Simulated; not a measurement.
All numbers below come from DFT PBE, scalar-relativistic, plane waves, PAW.

Structure of InTe:

```
CELL_PARAMETERS angstrom
0.00000 3.14262 3.14262
3.14262 0.00000 3.14262
3.14262 3.14262 0.00000
ATOMIC_POSITIONS crystal
In 0.00000 0.00000 0.00000
Te 0.50000 0.50000 0.50000
```

Cutoff 420 eV; k points 12×12×12 on the computed 2-atom cell (Γ-centred); Gaussian smearing, width 0.10 eV; no spin polarisation.

Levels along Γ–X–U | K–Γ–L–W–X, in eV from the Fermi level, sorted by energy at each point. Points in fractions of the primitive reciprocal vectors: Γ (0.000 0.000 0.000), X (0.500 0.000 0.500), U (0.625 0.250 0.625), K (0.375 0.375 0.750), L (0.500 0.500 0.500), W (0.500 0.250 0.750).
```csv
point,"k (1/Å, with 2π)",band 12,band 13,band 14,band 15,band 16,band 17,band 18
Γ,0.000,-2.38,-1.45,-1.45,-1.45,5.25,5.25,5.25
-,0.143,-2.98,-1.55,-1.55,-0.71,4.29,5.09,5.09
-,0.286,-3.73,-1.79,-1.79,0.25,2.93,4.68,5.07
-,0.428,-4.31,-2.12,-2.12,0.01,2.96,4.10,5.28
-,0.571,-4.71,-2.45,-2.45,-1.24,3.64,4.28,5.65
-,0.714,-4.90,-2.72,-2.72,-2.47,3.30,5.81,6.10
-,0.857,-4.89,-3.43,-2.89,-2.89,3.10,6.49,6.49
X,1.000,-4.79,-3.87,-2.96,-2.96,3.03,6.66,6.66
-,1.050,-4.78,-3.96,-2.94,-2.86,3.06,6.59,6.62
-,1.101,-4.75,-4.18,-2.91,-2.63,3.16,6.40,6.51
-,1.151,-4.71,-4.44,-2.86,-2.37,3.31,6.11,6.33
-,1.202,-4.70,-4.65,-2.79,-2.10,3.50,5.78,6.13
-,1.252,-4.95,-4.58,-2.70,-1.83,3.73,5.42,5.92
-,1.303,-5.18,-4.49,-2.59,-1.56,3.95,5.05,5.76
U,1.353,-5.38,-4.38,-2.47,-1.30,4.09,4.68,5.73
K,1.353,-5.38,-4.38,-2.47,-1.30,4.09,4.68,5.73
-,1.505,-5.78,-3.98,-2.02,-0.52,3.65,3.69,5.88
-,1.656,-5.81,-3.48,-1.52,0.28,2.87,2.88,5.22
-,1.808,-5.48,-2.91,-1.15,1.07,2.15,2.53,4.75
-,1.959,-4.86,-2.35,-1.08,0.97,2.43,2.82,4.52
-,2.111,-4.03,-1.88,-1.23,0.16,3.48,3.62,4.60
-,2.262,-3.08,-1.56,-1.39,-0.77,4.58,4.63,4.95
Γ,2.413,-2.38,-1.45,-1.45,-1.45,5.25,5.25,5.25
-,2.537,-2.92,-1.45,-1.45,-0.96,4.81,4.90,4.90
-,2.661,-3.75,-1.43,-1.43,-0.28,4.12,4.25,4.25
-,2.784,-4.58,-1.40,-1.40,0.29,3.46,3.58,3.58
-,2.908,-5.34,-1.35,-1.35,0.70,2.89,2.98,2.98
-,3.032,-5.97,-1.30,-1.30,0.98,2.42,2.52,2.52
-,3.155,-6.40,-1.25,-1.25,1.17,2.09,2.22,2.22
L,3.279,-6.55,-1.24,-1.24,1.25,1.96,2.12,2.12
-,3.380,-6.51,-1.51,-1.32,1.25,1.48,2.27,2.96
-,3.481,-6.40,-2.09,-1.61,0.70,1.79,2.84,3.92
-,3.582,-6.22,-2.70,-2.09,0.41,2.01,3.71,4.82
-,3.683,-5.97,-3.24,-2.68,0.30,2.22,4.61,5.42
-,3.784,-5.67,-3.67,-3.28,0.28,2.42,5.24,5.53
-,3.885,-5.35,-3.93,-3.79,0.29,2.58,5.39,5.43
W,3.986,-5.18,-4.03,-4.03,0.30,2.64,5.38,5.38
-,4.057,-5.14,-4.21,-3.83,0.06,2.91,4.86,5.89
-,4.129,-5.04,-4.38,-3.62,-0.48,3.54,4.38,6.39
-,4.200,-4.87,-4.52,-3.42,-1.09,3.94,4.30,6.83
-,4.272,-4.64,-4.63,-3.23,-1.69,3.56,5.09,6.88
-,4.343,-4.72,-4.34,-3.09,-2.25,3.28,5.84,6.76
-,4.415,-4.77,-4.04,-2.99,-2.73,3.10,6.42,6.68
X,4.486,-4.79,-3.87,-2.96,-2.96,3.03,6.66,6.66
```

Spin-orbit coupling is left out, which matters for the bands of heavy elements.

Run time: the PBE single point behind this (2 atoms in its input) needed 22 s of wall time on one thread (processor not recorded). Launch command: `dft run input.yaml --threads 1 --pin off --max-ram 2560MiB --backend cpu --events-out ev --progress --plain --runs-dir out`. The program was a development build.
